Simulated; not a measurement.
Runs of the program on VSe2. The structure is trigonal, space group P-3m1 (No. 164). Conventional cell: a = 3.355 Å, b = 3.355 Å, c = 6.134 Å, α = 90.00°, β = 90.00°, γ = 120.00°. Se (site symmetry 3m) has 3 V at 2.47 Å as nearest neighbours. Around V (site symmetry -3m) lie 6 Se at 2.47 Å.

```tsv
task	level	spin	cell	k mesh	cutoff (eV)	smearing	points for each segment of the path	gap on the mesh (eV)	pressure (GPa)	moment (μB)	largest force (eV/Å)
single point	PBE	collinear, ferromagnetic start	as given	9 × 9 × 5	420	gaussian 0.012 eV	-	none	2.9	0.70	(c)
relaxation of cell and atoms	BLYP	collinear, ferromagnetic start	relaxed	9 × 9 × 5	420	fermi-dirac 0.05 eV	-	-	0.0	1.03	0.01
band structure	r2SCAN	non-collinear, ferromagnetic start, SOC	as given	7 × 7 × 4	500	fermi-dirac 0.05 eV	14	none	4.0	(b)	(a)
band structure	r2SCAN	collinear, ferromagnetic start	as given	9 × 9 × 5	500	fermi-dirac 0.05 eV	14	none	3.9	1.05	0.17
```

Alike in all rows: potentials or basis built-in PAW.

Q: Fill in the values left out.

A: (a) 0.18; (b) 1.08; (c) 0.36.

Caveats: the PAW data sets come from PBE, with cores solved anew for the run's functional, which leaves a small shift of forces and pressure (some runs); the magnetic or orbital state may not be the lowest (some runs); this functional lacks dispersion, which binds the layers, so the pressure and a relaxed spacing across them are unreliable (some runs); the plane-wave basis is chosen anew once the cell has moved, so the energies of steps on either side of that aren't comparable (some runs); this functional lacks dispersion, which binds the layers, so the pressure and a relaxed spacing across them are unreliable, and here the layers came unbound (some runs).

A k mesh can miss the band edges, and rows without SOC leave out spin-orbit coupling on Se.

A gap of «none» marks a metal or a gap under the smearing width.

Wall time of the runs with 3 atoms in the input: PBE single point, 8.1 s; r2SCAN band structure, 42 s; BLYP cell relaxation, 4.1 min; r2SCAN band structure with spin-orbit coupling, 4.7 min. They ran on 2 threads of Arm Neoverse V1. Launch command: `dft run input.yaml --threads 2 --pin off --max-ram 5632MiB --backend cpu --events-out ev --progress --plain --runs-dir out`. The times give a sense of scale, and aren't a controlled comparison. The hosts were shared, so the times are rough. The program was a development build.
